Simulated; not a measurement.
Structure: an 8-atom cell of NiSi3P4 (I-42m) from a materials database, at its r2SCAN minimum. Space group I-42m (No. 121), tetragonal; conventional cell a = 5.170 Å, c = 10.368 Å, 17.32 Å³ an atom. Si has 4 P at 2.28 Å; Si has 4 P at 2.26 Å; Ni has 4 P at 2.15 Å; P has 1 Ni at 2.15 Å and 3 Si at 2.26–2.28 Å.

```
CELL_PARAMETERS angstrom
-2.58478 2.58478 5.18403
2.58478 -2.58478 5.18403
2.58478 2.58478 -5.18403
ATOMIC_POSITIONS crystal
Si 0.25000 0.75000 0.50000
Si 0.50000 0.50000 0.00000
Si 0.75000 0.25000 0.50000
Ni 0.00000 0.00000 0.00000
P 0.64024 0.64024 0.51760
P 0.12264 0.12264 0.48240
P 0.87736 0.35976 0.00000
P 0.35976 0.87736 0.00000
```

4 runs of the program on this cell differ in the functional (and in the settings that go with it). Levels are in eV from each run's valence top; v1 is the last filled band, c1 the first empty one.

Run A, mean stress +2.4 GPa (compression positive):
```
point     v5     v3     v1    c1    c2    c3
    Γ  -2.26  -0.41   0.00  0.52  0.73  2.13
    X  -1.93  -0.76  -0.32  0.70  1.36  1.54
    P  -1.73  -1.38  -0.42  1.28  1.28  2.41
```

Run B, mean stress 0.0 GPa (compression positive):
```
point     v5     v3     v1    c1    c2    c3
    Γ  -2.29  -0.41   0.00  0.63  0.91  2.26
    X  -1.96  -0.78  -0.32  0.92  1.55  1.80
    P  -1.77  -1.38  -0.43  1.48  1.48  2.68
```

Run C, mean stress -0.7 GPa (compression positive):
```
point     v5     v3     v1    c1    c2    c3
    Γ  -2.77  -0.30   0.00  0.99  1.36  2.90
    X  -2.38  -0.87  -0.38  1.33  2.09  2.32
    P  -2.14  -1.56  -0.47  1.99  1.99  3.22
```

Run D, mean stress -0.9 GPa (compression positive):
```
point     v5     v3     v1    c1    c2    c3
    Γ  -2.83  -0.29   0.00  1.64  2.02  3.55
    X  -2.44  -0.89  -0.39  1.98  2.75  2.97
    P  -2.19  -1.60  -0.49  2.65  2.65  3.89
```

Q: Match the runs to PBE, r2SCAN, HSE06, PBE0.

A: A is PBE, B is r2SCAN, C is HSE06, D is PBE0. In order of the gap: PBE 0.31, r2SCAN 0.44, HSE06 0.91, PBE0 1.56 eV. The stress vanishes for r2SCAN, which relaxed the cell.

Calculated for a static, non-magnetic cell.

The stress of a hybrid is loosely converged in these runs.

The meshes of the hybrids are coarse, so their gaps aren't converged to the digits shown.

Wall time of the runs with 8 atoms in the input: PBE band structure, 3.9 s; r2SCAN single point, 6.2 s; PBE relaxation, 6.7 s; r2SCAN relaxation, 11 s; PBE0 single point, 54 s; HSE06 single point, 56 s. They ran on 4 threads of AMD EPYC 9R45 (Zen 5). Launch command: `dft run input.yaml --threads 4 --pin off --max-ram 5529MiB --backend cpu --events-out ev --progress --plain --runs-dir out`. This isn't a like-for-like benchmark. The hosts were shared, so the times are rough. The program was a development build.
